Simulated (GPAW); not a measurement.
InAg3:

```
CELL_PARAMETERS angstrom
4.14400 0.00000 0.00000
0.00000 4.14400 0.00000
0.00000 0.00000 4.14400
ATOMIC_POSITIONS crystal
In 0.00000 0.00000 0.00000
Ag 0.50000 0.50000 0.00000
Ag 0.50000 0.00000 0.50000
Ag 0.00000 0.50000 0.50000
```

- Program: GPAW 26.7.0
- Task: relaxation of cell and atoms
- Functional: PBEsol
- Dispersion: D4
- Potentials or basis: PAW data sets generated in the run's folder for this functional
- Cutoff: 600 eV
- Basis: pw
- k mesh: 6 × 6 × 6
- Occupations: fermi-dirac, width 0.05 eV
- Spin: no spin polarisation

At the start: pressure -3.4 GPa; volume 17.79 Å³/atom.

Problem. Where does the relaxation end?

Solution. Over 4 steps the energy falls by 6.0 meV/atom and the volume is 17.25 Å³/atom (-3.1 %); space group Pm-3m (No. 221, to 0.05 Å).

Step by step:
| step | energy change (eV) | largest force (eV/Å) | pressure (GPa) | volume (Å³) |
| --- | --- | --- | --- | --- |
| 1 | 0.0000 | 0.0000 | -3.40 | 71.16 |
| 2 | -0.0057 | 0.0000 | -2.99 | 70.88 |
| 3 | -0.0238 | 0.0000 | 0.20 | 68.87 |
| 4 | -0.0239 | 0.0000 | -0.01 | 68.99 |

Final structure:
```cif
data_structure
_symmetry_space_group_name_H-M 'P 1'
_symmetry_Int_Tables_number 1
_cell_length_a 4.1013
_cell_length_b 4.1013
_cell_length_c 4.1013
_cell_angle_alpha 90.000
_cell_angle_beta 90.000
_cell_angle_gamma 90.000
_cell_volume 68.99
loop_
_atom_site_label
_atom_site_type_symbol
_atom_site_fract_x
_atom_site_fract_y
_atom_site_fract_z
_atom_site_occupancy
In1 In 0.00000 0.00000 0.00000 1
Ag1 Ag 0.50000 0.50000 0.00000 1
Ag2 Ag 0.50000 0.00000 0.50000 1
Ag3 Ag 0.00000 0.50000 0.50000 1
```

Caveat: the real-space grid changes only in steps as the cell moves; pairwise dispersion overbinds metals, which lowers pressure and volume.

Run time: the PBEsol+D4 cell relaxation behind this (4 atoms in its input) took 2.8 min (wall time) on one thread of Arm Neoverse V1. The host was shared with other jobs.
